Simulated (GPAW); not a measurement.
The system is Fe.

```
CELL_PARAMETERS angstrom
0.00000 1.94174 1.96511
1.49844 0.00000 1.96511
1.49844 1.94174 0.00000
ATOMIC_POSITIONS crystal
Fe 0.00000 0.00000 0.00000
```

Program: GPAW 26.7.0. Alike in all runs: task band structure; spin collinear, ferromagnetic start; cell as given; cutoff (eV) 600; smearing fermi-dirac 0.05 eV.

Problem. Order these runs on this cell by their pressure, lowest first.
A. level LDA; potentials or basis the program's PAW data sets (release 1.2.1) made for this functional, pw; k mesh 10 × 10 × 10; band points 80
B. level PBEsol+U; potentials or basis PAW data sets generated in the run's folder for this functional, pw; U Fe d U = 3 eV; k mesh 11 × 11 × 11; band points 60
C. level PBEsol+U; potentials or basis PAW data sets generated in the run's folder for this functional, pw; U Fe d U = 2 eV; k mesh 11 × 11 × 11; band points 60
D. level PBEsol+U; potentials or basis PAW data sets generated in the run's folder for this functional, pw; U Fe d U = 1 eV; k mesh 11 × 11 × 11; band points 60
E. level PBEsol+U; potentials or basis PAW data sets generated in the run's folder for this functional, pw; U Fe d U = 6 eV; k mesh 11 × 11 × 11; band points 60

Solution. A (-17.8 GPa), D (3.7 GPa), C (7.0 GPa), B (14.5 GPa), E (34.6 GPa).

Caveats: the U is typed as a test and isn't derived for this compound (some runs); the pressure on the cell as given is tens of GPa (some runs).

Not every run made on this cell is shown here.

Wall time of the runs: PBEsol+U band structure (4 runs), 45 to 78 s each on one thread of Arm Neoverse V2; LDA band structure, 48 s on one thread of Arm Neoverse V1. Each time covers all that its run computed. The hosts were shared, so the times are rough.
